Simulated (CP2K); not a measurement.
Runs of CP2K 2026.2 on Ta2N. Symmetry: P-3m1, No. 164, trigonal system. Conventional cell: a = 3.113 Å, b = 3.113 Å, c = 4.870 Å, α = 90.00°, β = 90.00°, γ = 120.00°. Ta (site symmetry 3m) has 3 N at 2.18 Å as nearest neighbours. N (site symmetry -3m) is surrounded by 6 Ta at 2.18 Å. The cell comes from a database or a generator and needn't be the stable form of this composition.

| task | level | potentials or basis | cell | smearing | EPS_DEFAULT | NGRIDS | CUTOFF of the grids | points a segment of the path (NPOINTS) | bands added on the path | gap on the mesh (eV) | pressure (GPa) | largest force (eV/Å) |
| --- | --- | --- | --- | --- | --- | --- | --- | --- | --- | --- | --- | --- |
| single point | PBEsol | POTENTIAL_UZH Ta GTH-PBE-q13, N GTH-PBE-q5; TZVP-MOLOPT-PBE-GTH basis | as given | fermi-dirac 0.05 eV | 1.0E-10 | 5 | 450 Ry | - | - | none | -9.7 | 0.33 |
| band structure | LDA | GTH_POTENTIALS Ta GTH-PADE-q13, N GTH-PADE-q5; TZVP-MOLOPT-PBE-GTH basis | as given | fermi-dirac 0.0259 eV | 1.0E-9 | 4 | 450 Ry | 10 | 2 | none | -80.4 | 5.16 |
| single point | PBEsol | POTENTIAL_UZH Ta GTH-PBE-q13, N GTH-PBE-q5; TZVP-MOLOPT-PBE-GTH basis | atoms moved at random, drawn with an rms of 0.05 Å | fermi-dirac 0.05 eV | 1.0E-10 | 5 | 450 Ry | - | - | none | -9.0 | 0.78 |
| band structure | r2SCAN | POTENTIAL_UZH Ta GTH-SCAN-q13, N GTH-SCAN-q5; TZVP-MOLOPT-SCAN-GTH basis | as given | fermi-dirac 0.01 eV | 1.0E-9 | 5 | 675 Ry | 8 | 4 | none | (a) | 0.09 |
| band structure | PBEsol | POTENTIAL_UZH Ta GTH-PBE-q13, N GTH-PBE-q5; TZVP-MOLOPT-PBE-GTH basis | as given | fermi-dirac 0.0259 eV | 1.0E-9 | 4 | 450 Ry | 8 | 6 | none | -9.7 | 0.33 |

Alike in all rows: no spin polarisation; k mesh 10 × 10 × 6.

Problem. Estimate the missing entries.

Solution. (a) -9.1.

Caveats: the basis of atomic orbitals isn't converged, which shifts pressures, moduli and gaps; the potentials were made for another functional, which shifts forces and pressure (some runs); spin-orbit coupling is left out, which moves the levels of the heavy elements (some runs); the pressure on the cell as given is tens of GPa (some runs); forces of over 1 eV/Å show positions far from the minimum, so gaps and moduli don't describe the material at rest (some runs).

A k mesh can miss the band edges, and the runs leave out spin-orbit coupling on Ta.

A gap of «none» marks a metal or a gap under the smearing width.

Runs at the PBE level aren't shown here.

Wall time of the runs with 3 atoms in the input: LDA band structure, 1.8 min; PBEsol single point (2 runs), 2.4 to 3 min each; PBEsol band structure, 3 min; r2SCAN band structure, 5.1 min. They ran on one thread of Arm Neoverse V2. Launch command of the longest: `OMP_NUM_THREADS=1 cp2k.psmp -i ta2n_bands.inp -o ta2n_bands.out`. This isn't a like-for-like benchmark. The hosts were shared, so the times are rough.
